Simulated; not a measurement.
Molecular dynamics on a 1×1×1 supercell (4 atoms) of Ga2AsP (R3m), relaxed with r2SCAN. Forces come from r2SCAN: a Langevin thermostat at fixed volume, 800 K, steps of 1 fs. Spin polarisation is off, nuclei are classical, and the run is far too short for thermal averages.

```yaml
crystal:
  lattice:
    - [1.9649262764, 1.1344507146, 6.4199620201]
    - [-1.9649262764, 1.1344507146, 6.4199620201]
    - [0.0, -2.2689014293, 6.4199620201]
  atoms:
    - { symbol: Ga, position: [0.997610511, 0.997610511, 0.997610511] }
    - { symbol: Ga, position: [0.5024625748, 0.5024625748, 0.5024625748] }
    - { symbol: P, position: [0.6250506685, 0.6250506685, 0.6250506685] }
    - { symbol: As, position: [0.1248762358, 0.1248762358, 0.1248762358] }
kpoints:
  mp_grid: { grid: [4, 4, 4] }
hamiltonian:
  xc: r2scan
scf:
  occupations: { method: fermi_dirac, width: 0.069 }
md:
  ensemble: nvt_langevin
  temperature: 800
  timestep: 1.0
  n_steps: 20
  initial_velocities: maxwell_boltzmann
  seed: 6316
```

Command: `dft run input.yaml --threads 4 --pin off --max-ram 4608MiB --backend cpu --events-out ev --progress --plain --runs-dir out`. It took 2.4 min on 4 threads of Arm Neoverse N1, with other jobs on the host; peak host memory 0.68 GiB.

Problem. How do temperature and energy develop?

Solution. The temperature goes from 600 K to 177 K in 20 fs. The thermostat hasn't had time to restore it. The atoms start on their lattice sites with kinetic energy alone, so much of it first passes into potential energy. The first value is 3/4 of the setting, since velocities are drawn without the motion of the centre of mass and T is counted over all atoms. By the last step the atoms have moved 0.09 Å in the root mean square, the drift of the whole cell taken out, 0.11 Å at most.

| step | t (fs) | T (K) | free energy F from step 0 (meV/atom) | kinetic energy (meV/atom) | largest force (eV/Å) |
| --- | --- | --- | --- | --- | --- |
| 0 | 0 | 600 | 0.0 | 77.6 | 0.02 |
| 1 | 1 | 647 | 0.2 | 83.6 | 0.10 |
| 2 | 2 | 615 | 0.9 | 79.5 | 0.18 |
| 3 | 3 | 550 | 1.8 | 71.1 | 0.28 |
| 4 | 4 | 601 | 3.2 | 77.7 | 0.38 |
| 5 | 5 | 577 | 4.9 | 74.6 | 0.49 |
| 6 | 6 | 575 | 7.0 | 74.3 | 0.60 |
| 7 | 7 | 524 | 9.3 | 67.7 | 0.71 |
| 8 | 8 | 553 | 12.0 | 71.4 | 0.83 |
| 9 | 9 | 510 | 14.9 | 65.9 | 0.94 |
| 10 | 10 | 567 | 18.3 | 73.3 | 1.05 |
| 11 | 11 | 620 | 22.2 | 80.2 | 1.18 |
| 12 | 12 | 636 | 26.5 | 82.2 | 1.31 |
| 13 | 13 | 518 | 31.0 | 66.9 | 1.43 |
| 14 | 14 | 420 | 35.3 | 54.4 | 1.54 |
| 15 | 15 | 375 | 39.5 | 48.5 | 1.65 |
| 16 | 16 | 361 | 43.6 | 46.7 | 1.75 |
| 17 | 17 | 307 | 47.5 | 39.6 | 1.84 |
| 18 | 18 | 269 | 51.2 | 34.7 | 1.93 |
| 19 | 19 | 246 | 54.6 | 31.8 | 2.01 |
| 20 | 20 | 177 | 57.5 | 22.9 | 2.08 |

Positions (Å) and forces (eV/Å) at step 20:
```
Ga  -0.016   0.014  19.147    -0.432  -0.714   0.806
Ga  -0.037   0.044   9.778     0.689  -0.458  -1.906
P   -0.059  -0.069  11.988     0.500   0.709   1.277
As   0.036  -0.008   2.418    -0.758   0.464  -0.178
```
